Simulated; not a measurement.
Runs of the program on TaSeS. The structure is trigonal, space group P3m1 (No. 156). The conventional cell has a = 3.433 Å, b = 3.433 Å, c = 6.400 Å, α = 90.00°, β = 90.00°, γ = 120.00°. Around Ta (site symmetry 3m) lie 3 S at 2.49 Å and 3 Se at 2.62 Å. Se (site symmetry 3m) is surrounded by 3 Ta at 2.62 Å. Around S (site symmetry 3m) lie 3 Ta at 2.49 Å. The cell comes from a database or a generator and needn't be the stable form of this composition.

```tsv
level	U	hubbard projectors	double counting	gap on the mesh (eV)	pressure (GPa)	relaxed volume (Å³/atom)
LDA	-	-	-	none	0.0	19.14
LDA+U	Ta d U = 4 eV	ortho-atomic (the default)	fll (the default)	none	0.0	19.60
LDA+U	Ta d U = 1 eV	ortho-atomic (the default)	fll (the default)	none	0.0	19.23
LDA+U	Ta d U = 3 eV	ortho-atomic (the default)	fll (the default)	none	0.0	(b)
LDA+U	Ta d U = 6 eV	ortho-atomic (the default)	fll (the default)	none	0.0	19.95
LDA+U	Ta d U = 2 eV	ortho-atomic (the default)	fll (the default)	none	0.0	(c)
LDA+U	Ta d U = 5 eV	ortho-atomic (the default)	fll (the default)	none	0.0	19.75
LDA+U	Ta d U = 8 eV	ortho-atomic (the default)	fll (the default)	none	0.0	(a)
```

Alike in all rows: task relaxation of cell and atoms; potentials or basis built-in PAW; no spin polarisation; cell relaxed; k mesh 9 × 9 × 4; cutoff (eV) 420; smearing fermi-dirac 0.05 eV.

Task: Estimate the missing entries.

Result: (a) 20.79; (b) 19.46; (c) 19.34.

Caveats: the plane-wave basis is chosen anew once the cell has moved, so the energies of steps on either side of that aren't comparable; the PAW data sets come from PBE, with cores solved anew for the run's functional, which leaves a small shift of forces and pressure; U without spin polarisation on a metal has little footing (some runs).

A k mesh can miss the band edges, and the runs leave out spin-orbit coupling on Se, Ta.

A gap of «none» marks a metal or a gap under the smearing width.

Wall-clock times with 3 atoms in the input: LDA cell relaxation, 26 s; LDA+U cell relaxation (7 runs), 27 to 39 s each. They ran on 2 threads of Arm Neoverse V2. Launch command: `dft run input.yaml --threads 2 --pin off --max-ram 5632MiB --backend cpu --events-out ev --progress --plain --runs-dir out`. The times give a sense of scale, and aren't a controlled comparison. The hosts were shared, so the times are rough. The program was a development build.
